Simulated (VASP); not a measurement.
Wanted: the native input for a VASP 6.6.1 run.

* Task: single point
* Functional: PBEsol
* Potentials or basis: VASP PAW PBE potentials, release 64 (B, P)
* Cutoff: 520 eV
* k mesh: 12 × 12 × 6
* Occupations: gaussian, width 0.02 eV
* Spin: no spin polarisation
* Dipole correction: no
* Further INCAR settings: ALGO = Normal; EDIFF = 1e-06; NBANDS = 16

The structure of BP lies in POSCAR:

```
BP
1.0
    3.1792999980      0.0000000000      0.0000000000
   -1.5896499990      2.7533545645      0.0000000000
    0.0000000000      0.0000000000      5.2744374090
B P
2 2
Direct
    0.6666666667      0.3333333333      0.5004522514
    0.3333333333      0.6666666667      0.0004522514
    0.6666666667      0.3333333333      0.8745477486
    0.3333333333      0.6666666667      0.3745477486
```

Measurements of this composition are mostly on another form, of space group No. 216.

One way to write it, as run:

INCAR

```
SYSTEM = BP
PREC = Accurate ; ENCUT = 520
EDIFF = 1E-6 ; ISMEAR = 0
SIGMA = 0.02 ; LREAL = .False.
LASPH = .True. ; NELM = 100
ALGO = Normal ; ISIF = 2
LWAVE = .False. ; LCHARG = .True.
GGA = PS ; LELF = .True.
LVHAR = .True. ; NBANDS = 16
```

KPOINTS

```
regular mesh
0
Gamma
  12 12 6
  0 0 0
```

Potentials or basis: VASP PAW PBE potentials, release 64 (B, P).

Launch:

```bash
$ cat potpaw_PBE.64/B/POTCAR potpaw_PBE.64/P/POTCAR > POTCAR
$ mpirun -np 1 vasp_std > vasp.out
```

Results of the run:

| Quantity | Value |
| --- | --- |
| Pressure | 0.1 GPa |
| Band gap on the k mesh | 0.82 eV, indirect (least direct gap 2.68 eV) |

Caveat: the PAW data sets were made with another functional, which shifts forces and pressure a little.

Run time: 20 s on 1 thread of Intel(R) Xeon(R) Platinum 8488C (Sapphire Rapids) (shared host), peak memory 0.18 GiB.
